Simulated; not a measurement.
Ba2IrO4:

```
Ir Ba O
1.0
    -2.01654    2.01654    6.71838
     2.01654   -2.01654    6.71838
     2.01654    2.01654   -6.71838
Ir Ba O
1 2 4
Direct
  0.00000 0.00000 0.00000
  0.64509 0.64509 0.00000
  0.35491 0.35491 0.00000
  0.00000 0.50000 0.50000
  0.84579 0.84579 0.00000
  0.15421 0.15421 0.00000
  0.50000 0.00000 0.50000
```

The cell is a database's computed one.

```yaml
Program: an electronic-structure code
Task: single point
Functional: PBEsol
Potentials_or_basis: built-in PAW
Cutoff: "420 eV (not typed: the program's choice for these potentials)"
k_mesh: 9 × 9 × 9
Occupations: fermi-dirac, width 0.05 eV
Spin: no spin polarisation
```

On this cell: pressure -5.4 GPa; largest force 0.156 eV/Å; band gap on the k mesh none (metal or under the smearing width).

The same run follows on a disturbed copy (atoms moved at random, drawn with an rms of 0.05 Å):

```
CELL_PARAMETERS angstrom
-2.01654 2.01654 6.71838
2.01654 -2.01654 6.71838
2.01654 2.01654 -6.71838
ATOMIC_POSITIONS crystal
Ir 0.00874 0.99944 0.00813
Ba 0.64022 0.64745 0.99731
Ba 0.35169 0.34357 0.98149
O 0.00318 0.48672 0.50068
O 0.84816 0.85379 0.00493
O 0.16637 0.15462 0.01499
O 0.49579 0.99667 0.49103
```

Task: What does the disturbed cell give?

Result: The energy (extrapolated to zero smearing) moves by +7.3 meV/atom; pressure -4.3 GPa; largest force 1.008 eV/Å; band gap on the k mesh none (metal or under the smearing width).

Forces on the atoms (eV/Å):
```
Ir  -0.315 -0.943  0.163
Ba  -0.061  0.131 -0.120
Ba   0.187  0.171 -0.037
O    0.444 -0.152  0.169
O   -0.139  0.051 -0.322
O   -0.055 -0.094  0.094
O   -0.060  0.837  0.054
```

Stress tensor (GPa, compression positive):
```
-4.59  0.01 -0.05
 0.01 -4.40 -0.33
-0.05 -0.33 -3.76
```

Caveats: an odd number of electrons without spin polarisation forces a metal; a magnetic or distorted state may lie lower; the PAW data sets come from PBE, with cores solved anew for the run's functional, which leaves a small shift of forces and pressure.

Cost: of two timed runs behind this (PBEsol single point; inputs of 7 atoms), the shorter needed 6.6 s of wall time and the longer 51 s, on 4 threads of Arm Neoverse V1. Launch command: `dft run input.yaml --threads 4 --pin off --max-ram 11264MiB --backend cpu --events-out ev --progress --plain --runs-dir out`. The hosts were shared with other jobs. The program was a development build.
